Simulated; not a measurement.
The system is NaNiO2.

```
CELL_PARAMETERS angstrom
2.66500 -1.43000 0.00000
2.66500 1.43000 0.00000
-1.95766 0.00000 5.23600
ATOMIC_POSITIONS crystal
Ni 0.00000 0.00000 0.00000
Na 0.50000 0.50000 0.50000
O 0.72200 0.72200 0.20500
O 0.27800 0.27800 0.79500
```

Program: an electronic-structure code. Alike in all runs: potentials or basis built-in PAW; spin collinear, ferromagnetic start; cell as given; k mesh 6 × 6 × 3; cutoff (eV) 420; smearing fermi-dirac 0.05 eV; the mesh is coarse, so values aren't converged.

Task: Order these runs on this cell by their band gap on the k mesh, lowest first.
A. level LDA; points for each segment of the path 14
B. level PBE0
C. level HSE06; points for each segment of the path 4

Result: A (metal), C (1.78 eV), B (2.55 eV).

Caveats: all runs use coarse meshes; a cell with one magnetic atom can't hold antiferromagnetic order, which such compounds often take; forces of over 1 eV/Å show positions far from the minimum, so gaps and moduli don't describe the material at rest; the magnetic or orbital state may not be the lowest (some runs); the k mesh misses the band edges, so the gap on the mesh is wider than the one along the path (some runs); semilocal functionals often make such compounds metallic where correlation or magnetic order opens a gap, which also shifts bond lengths (some runs).

Wall-clock times with 4 atoms in the input: LDA band structure, 9.9 s; PBE0 single point, 81 s; HSE06 band structure, 6 min. They ran on 2 threads of Arm Neoverse V2. Launch command: `dft run input.yaml --threads 2 --pin off --max-ram 5632MiB --backend cpu --events-out ev --progress --plain --runs-dir out`. The times give a sense of scale, and aren't a controlled comparison. The hosts were shared, and the program was a development build.
